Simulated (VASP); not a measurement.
# InGaP2 (R3m) in VASP: single point with PBEsol

Aim: the single point of InGaP2 with PBEsol.

Program: VASP 6.6.1. These are calculated values, not measurements. Logs are shortened: lines on timing, memory, paths and dates and some standing lists are left out, and cuts for length are marked.

### 1 Starting point

Symmetry: R3m, No. 160, trigonal system. The conventional cell has a = 4.055 Å, b = 4.055 Å, c = 19.903 Å, α = 90.00°, β = 90.00°, γ = 120.00°. Around In (site symmetry 3m) lie 4 P at 2.52 to 2.58 Å. Ga (site symmetry 3m) has 4 P at 2.38 to 2.45 Å as nearest neighbours. P (site symmetry 3m) is surrounded by 1 Ga at 2.38 Å and 3 In at 2.52 Å. P (site symmetry 3m) is surrounded by 3 Ga at 2.45 Å and 1 In at 2.58 Å.

The cell comes from a database or a generator and needn't be the stable form of this composition.

### 2 Single point, PBEsol

File INCAR:

```
SYSTEM = InGaP2
PREC     = Accurate       ! precision mode
ENCUT    = 520            ! plane-wave cutoff, eV
EDIFF    = 1E-6           ! SCF threshold, eV
ISMEAR   = 0              ! smearing method
SIGMA    = 0.1            ! smearing width, eV
LREAL    = .False.        ! projectors in reciprocal space
LASPH    = .True.         ! aspherical terms in the spheres
NELM     = 100            ! most SCF steps
ALGO     = Fast           ! electronic algorithm
ISIF     = 2              ! what is computed and relaxed
LWAVE    = .False.        ! write WAVECAR
LCHARG   = .False.        ! write CHGCAR
GGA      = PS             ! functional
NBANDS   = 26             ! bands
```

File KPOINTS:

```
Automatic mesh
0
Gamma
  6 6 6
  0 0 0
```

File POSCAR:

```
InGaP2
1.0
    2.0273717651      1.1705036343      6.6343427726
   -2.0273717651      1.1705036343      6.6343427726
    0.0000000000     -2.3410072687      6.6343427726
In Ga P
1 1 2
Direct
    0.5002470000      0.5002470000      0.5002470000
    0.0002190000      0.0002190000      0.0002190000
    0.1195750000      0.1195750000      0.1195750000
    0.6299580000      0.6299580000      0.6299580000
```

Potentials or basis: VASP PAW PBE potentials, release 64 (In_d, Ga_d, P).

Command:

```bash
cat potpaw_PBE.64/In_d/POTCAR potpaw_PBE.64/Ga_d/POTCAR potpaw_PBE.64/P/POTCAR > POTCAR
mpirun -np 1 vasp_std > vasp.out
```

OUTCAR:

```text
SYSTEM = InGaP2
   PREC = Accurate
   ENCUT = 520
   EDIFF = 1E-6
   ISMEAR = 0
   LREAL = .False.
   LASPH = .True.
   NELM = 100
   ISIF = 2
   GGA = PS

 ion  position               nearest neighbor table
   1  0.500  0.500  0.500-   3 2.52   3 2.52   3 2.52   4 2.58
   2  0.000  0.000  0.000-   3 2.38   4 2.45   4 2.45   4 2.45
   3  0.120  0.120  0.120-   2 2.38   1 2.52   1 2.52   1 2.52
   4  0.630  0.630  0.630-   2 2.45   2 2.45   2 2.45   1 2.58

  LATTYP: Found a trigonal (rhomboedric) cell.
 ALAT       =     7.0352554365
 COS(alpha) =     0.8339124639

  Lattice vectors:

 A1 = (   2.0273717651,   1.1705036343,   6.6343427726)
 A2 = (  -2.0273717651,   1.1705036343,   6.6343427726)
 A3 = (   0.0000000000,  -2.3410072687,   6.6343427726)

Analysis of symmetry for initial positions (statically):
=====================================================================
 Subroutine PRICEL returns:
 Original cell was already a primitive cell.

 Routine SETGRP: Setting up the symmetry group for a
 trigonal (rhombohedral) supercell.

 Subroutine GETGRP returns: Found  6 space group operations
 (whereof  6 operations were pure point group operations)
 out of a pool of 12 trial point group operations.

The static configuration has the point symmetry C_3v.

Analysis of symmetry for dynamics (positions and initial velocities):
=====================================================================
 Subroutine PRICEL returns:
 Original cell was already a primitive cell.

 Routine SETGRP: Setting up the symmetry group for a
 trigonal (rhombohedral) supercell.

 Subroutine GETGRP returns: Found  6 space group operations
 (whereof  6 operations were pure point group operations)
 out of a pool of 12 trial point group operations.

The dynamic configuration has the point symmetry C_3v.

 Subroutine INISYM returns: Found  6 space group operations
 (whereof  6 operations are pure point group operations),
 and found     1 'primitive' translations

----------------------------------------------------------------------------------------

                                     Primitive cell

  volume of cell :      94.4616

  direct lattice vectors                    reciprocal lattice vectors
     2.027371765  1.170503634  6.634342773     0.246624723  0.142388850  0.050243610
    -2.027371765  1.170503634  6.634342773    -0.246624723  0.142388850  0.050243610
     0.000000000 -2.341007269  6.634342773     0.000000000 -0.284777700  0.050243610

  length of vectors
     7.035255436  7.035255436  7.035255436     0.289176000  0.289176000  0.289176000

  position of ions in fractional coordinates (direct lattice)
     0.500247000  0.500247000  0.500247000
     0.000219000  0.000219000  0.000219000
     0.119575000  0.119575000  0.119575000
     0.629958000  0.629958000  0.629958000

  ion indices of the primitive-cell ions
   primitive index   ion index
                 1           1
                 2           2
                 3           3
                 4           4

----------------------------------------------------------------------------------------

 KPOINTS: Automatic mesh

Automatic generation of k-mesh.
 Grid dimensions read from file:
 generate k-points for:    6    6    6

 Generating k-lattice:

  Cartesian coordinates                     Fractional coordinates (reciprocal lattice)
     0.041104121  0.023731475  0.008373935     0.166666667 -0.000000000 -0.000000000
    -0.041104121  0.023731475  0.008373935    -0.000000000  0.166666667 -0.000000000
     0.000000000 -0.047462950  0.008373935     0.000000000  0.000000000  0.166666667

  Length of vectors
     0.048196000  0.048196000  0.048196000

  Shift w.r.t. Gamma in fractional coordinates (k-lattice)
     0.000000000  0.000000000  0.000000000

 Subroutine IBZKPT returns following result:
 ===========================================

 Found     32 irreducible k-points:

 Following reciprocal coordinates:
            Coordinates               Weight
  0.000000  0.000000  0.000000      1.000000
  0.166667  0.000000 -0.000000      6.000000
  0.333333  0.000000  0.000000      6.000000
  0.500000  0.000000  0.000000      3.000000
  0.166667  0.166667 -0.000000      6.000000
  0.333333  0.166667  0.000000     12.000000
[... 16 lines left out ...]
  0.500000  0.500000  0.166667      6.000000
 -0.333333  0.500000  0.166667     12.000000
 [... further k-points ...]
   k-points           NKPTS =     32   k-points in BZ     NKDIM =     32   number of bands    NBANDS=     26
   number of dos      NEDOS =    301   number of ions     NIONS =      4
   total plane-waves  NPLWV = 157464
   dimension x,y,z NGX =    54 NGY =   54 NGZ =   54
   dimension x,y,z NGXF=   108 NGYF=  108 NGZF=  108
   ions per type =               1   1   2
   NGX,Y,Z   is equivalent  to a cutoff of  12.76, 12.76, 12.76 a.u.
   NGXF,Y,Z  is equivalent  to a cutoff of  25.52, 25.52, 25.52 a.u.
 SYSTEM =  InGaP2
   PREC   = accura    normal or accurate (medium, high low for compatibility)
   ISTART =      0    job   : 0-new  1-cont  2-samecut
   ICHARG =      2    charge: 1-file 2-atom 10-const
   ISPIN  =      1    spin polarized calculation?
   LNONCOLLINEAR =      F non collinear calculations
   LSORBIT =      F    spin-orbit coupling
   LASPH  =      T    aspherical Exc in radial PAW
   ENCUT  =  520.0 eV  38.22 Ry    6.18 a.u.  13.08 13.08 13.08*2*pi/ulx,y,z
   NELM   =    100;   NELMIN=  2; NELMDL= -5     # of ELM steps
   EDIFF  = 0.1E-05   stopping-criterion for ELM
   LREAL  =      F    real-space projection
   EDIFFG = 0.1E-04   stopping-criterion for IOM
   NSW    =      0    number of steps for IOM
   IBRION =     -1    ionic relax: 0-MD 1-quasi-New 2-CG
   NFREE  =      0    steps in history (QN), initial steepest desc. (CG)
   ISIF   =      2    stress and relaxation
   ISYM   =      2    0-nonsym 1-usesym 2-fastsym
   POTIM  = 0.5000    time-step for ionic-motion
   TEBEG  =    0.0;   TEEND  =   0.0 temperature during run
   PSTRESS=    0.0 pullay stress
   NELECT =      36.0000    total number of electrons
   NUPDOWN=      -1.0000    fix difference up-down
   EMIN   =  10.00;   EMAX   =-10.00  energy-range for DOS
   EFERMI =   0.00;   METHOD = LEGACY
   ISMEAR =     0;   SIGMA  =   0.10  broadening in eV -4-tet -1-fermi 0-gaus
   EFERMI_NEDOS =   21; number of points for ismear=-14 and -15
   IALGO  =     68    algorithm
   IMIX   =      4    mixing-type and parameters
     AMIX     =   0.40;   BMIX     =  1.00
     AMIX_MAG =   1.60;   BMIX_MAG =  1.00
  volume/ion in A,a.u.               =      23.62       159.36
  Fermi-wavevector in a.u.,A,eV,Ry     =   1.186927  2.242966 19.167819  1.408795
  Thomas-Fermi vector in A             =   2.323089
   LORBIT       =      0    0 simple, 1 ext, 2 COOP (PROOUT), +10 PAW based schemes
   GGA     = PS    functional components
   LHFCALC =     F    Hartree Fock is set to
   AEXX    =    0.0000 exact exchange contribution
   IVDW    =     0    specifies the selected vdW correction
   LEPSILON=     F    determine dielectric tensor
   LRPA    =     F    only Hartree local field effects (RPA)
 non-spin polarized calculation
 RMM-DIIS sequential band-by-band and
 Gauss-broadening in eV      SIGMA  =   0.10
  energy-cutoff  :      520.00
  volume of cell :       94.46
 maximum number of plane-waves:      2574
 NGX is ok and might be reduce to    54
   NGX = 27   NGY = 27   NGZ = 27

 number of electron      35.9999996 magnetization

 Free energy of the ion-electron system (eV)
  ---------------------------------------------------
  ext. energy  EPLUGINS =         0.00000000
  ---------------------------------------------------
  free energy    TOTEN  =       -18.88864145 eV

  energy without entropy =      -18.88863893  energy(sigma->0) =      -18.88864019

 E-fermi :   4.7923     XC(G=0):  -9.5551

 val. band max:        4.5469996522   @ k =   0.0000   0.0000   0.0000
 cond. band min:       5.0237881324   @ k =   0.0000   0.0000   0.0000
 fundamental gap:      0.4767884802
 Fermi energy:         4.7922553214

 k-point     1 :       0.0000    0.0000    0.0000
  band No.  band energies     occupation
      1     -10.1403      2.00000
      2     -10.0813      2.00000
      3     -10.0813      2.00000
      4     -10.0225      2.00000
      5     -10.0225      2.00000
      6      -9.6250      2.00000
[... 18 lines left out ...]
     25       9.2776      0.00000
     26      11.9063      0.00000

 k-point     2 :       0.1667    0.0000   -0.0000
  band No.  band energies     occupation
      1     -10.1379      2.00000
      2     -10.0891      2.00000
      3     -10.0750      2.00000
      4     -10.0254      2.00000
      5     -10.0216      2.00000
      6      -9.6397      2.00000
[... 18 lines left out ...]
     25      10.0516      0.00000
     26      11.8983      0.00000

 k-point     3 :       0.3333    0.0000    0.0000
  band No.  band energies     occupation
      1     -10.1380      2.00000
      2     -10.1003      2.00000
      3     -10.0638      2.00000
      4     -10.0306      2.00000
      5     -10.0182      2.00000
      6      -9.6885      2.00000
[... 18 lines left out ...]
     25      11.4654      0.00000
     26      11.6594      0.00000

 k-point     4 :       0.5000    0.0000    0.0000
  band No.  band energies     occupation
      1     -10.1413      2.00000
      2     -10.1029      2.00000
      3     -10.0591      2.00000
      4     -10.0330      2.00000
      5     -10.0155      2.00000
      6      -9.7133      2.00000
[... 18 lines left out ...]
     25      10.9957      0.00000
     26      11.3318      0.00000

 k-point     5 :       0.1667    0.1667   -0.0000
  band No.  band energies     occupation
      1     -10.1380      2.00000
      2     -10.0890      2.00000
      3     -10.0751      2.00000
      4     -10.0253      2.00000
      5     -10.0217      2.00000
      6      -9.6397      2.00000
[... 18 lines left out ...]
     25      10.1929      0.00000
     26      11.2749      0.00000

 k-point     6 :       0.3333    0.1667    0.0000
  band No.  band energies     occupation
      1     -10.1362      2.00000
      2     -10.0991      2.00000
      3     -10.0673      2.00000
      4     -10.0285      2.00000
      5     -10.0205      2.00000
      6      -9.6694      2.00000
[... 427 lines left out ...]
 k-point    21 :      -0.3333    0.3333    0.1667
  band No.  band energies     occupation
      1     -10.1372      2.00000
      2     -10.1071      2.00000
      3     -10.0617      2.00000
      4     -10.0309      2.00000
      5     -10.0191      2.00000
      6      -9.6979      2.00000
[... 18 lines left out ...]
     25      11.4563      0.00000
     26      12.3797      0.00000

 k-point    22 :      -0.1667    0.3333    0.1667
  band No.  band energies     occupation
      1     -10.1371      2.00000
      2     -10.1066      2.00000
      3     -10.0622      2.00000
      4     -10.0307      2.00000
      5     -10.0190      2.00000
      6      -9.6972      2.00000
[... 18 lines left out ...]
     25      11.3935      0.00000
     26      11.7022      0.00000

 k-point    23 :       0.5000    0.5000    0.1667
  band No.  band energies     occupation
      1     -10.1403      2.00000
      2     -10.1015      2.00000
      3     -10.0642      2.00000
      4     -10.0313      2.00000
      5     -10.0185      2.00000
      6      -9.6874      2.00000
[... 18 lines left out ...]
     25      12.0290      0.00000
     26      12.3777      0.00000

 k-point    24 :      -0.3333    0.5000    0.1667
  band No.  band energies     occupation
      1     -10.1381      2.00000
      2     -10.1077      2.00000
      3     -10.0619      2.00000
      4     -10.0312      2.00000
      5     -10.0192      2.00000
      6      -9.6967      2.00000
[... 18 lines left out ...]
     25      11.9070      0.00000
     26      12.3585      0.00000

 [... further k-points ...]

------------------------ aborting loop because EDIFF is reached ----------------------------------------

  FORCE on cell =-STRESS in cart. coord.  units (eV):
  Direction    XX          YY          ZZ          XY          YZ          ZX
  --------------------------------------------------------------------------------------
  -------------------------------------------------------------------------------------
  Total       -1.5290008     -1.5290008     -1.5921045      0.0000000      0.0000000     -0.0000000
  in kB      -25.9336101    -25.9336101    -27.0039207      0.0000000      0.0000000     -0.0000000
  external PRESSURE =     -26.2903803 kB  Pullay stress =       0.0000000 kB

 VOLUME and BASIS-vectors are now :
 -----------------------------------------------------------------------------
  energy-cutoff  :      520.00
  volume of cell :       94.46
      direct lattice vectors                 reciprocal lattice vectors
     2.027371765  1.170503634  6.634342773     0.246624723  0.142388850  0.050243610
    -2.027371765  1.170503634  6.634342773    -0.246624723  0.142388850  0.050243610
     0.000000000 -2.341007269  6.634342773     0.000000000 -0.284777700  0.050243610

 POSITION                                       TOTAL-FORCE (eV/Angst)
 -----------------------------------------------------------------------------------
      0.00000     -0.00000      9.95643         0.000000     -0.000000      0.034130
      0.00000     -0.00000      0.00436         0.000000     -0.000000      0.016611
      0.00000     -0.00000      2.37990         0.000000     -0.000000      0.002429
      0.00000     -0.00000     12.53807         0.000000      0.000000     -0.053169
 -----------------------------------------------------------------------------------
    total drift:                               -0.000000      0.000000      0.002104

  FREE ENERGIE OF THE ION-ELECTRON SYSTEM (eV)
  ---------------------------------------------------
  free  energy   TOTEN  =       -18.8886414471 eV

  energy  without entropy=      -18.8886389255  energy(sigma->0) =      -18.88864019
```

Wall time 4.1 min (1 thread of AMD EPYC 9R45 (Zen 5), shared host); peak memory 0.36 GiB.

What came out:

```yaml
Free_energy: -18.8886 eV
Pressure: -2.6 GPa
Largest_force: 0.053 eV/Å
Band_gap_on_the_k_mesh: 0.48 eV, direct
```

Forces in eV/Å, atoms in the order of the input:
```
In   0.000  0.000  0.034
Ga   0.000  0.000  0.017
P    0.000  0.000  0.002
P    0.000  0.000 -0.053
```

Stress tensor (GPa, compression positive):
```
-2.59  0.00  0.00
 0.00 -2.59  0.00
 0.00  0.00 -2.70
```

Caveat: the PAW data sets were made with another functional, which shifts forces and pressure a little; spin-orbit coupling is left out, which moves the levels of the heavy elements. A k mesh can miss the band edges.
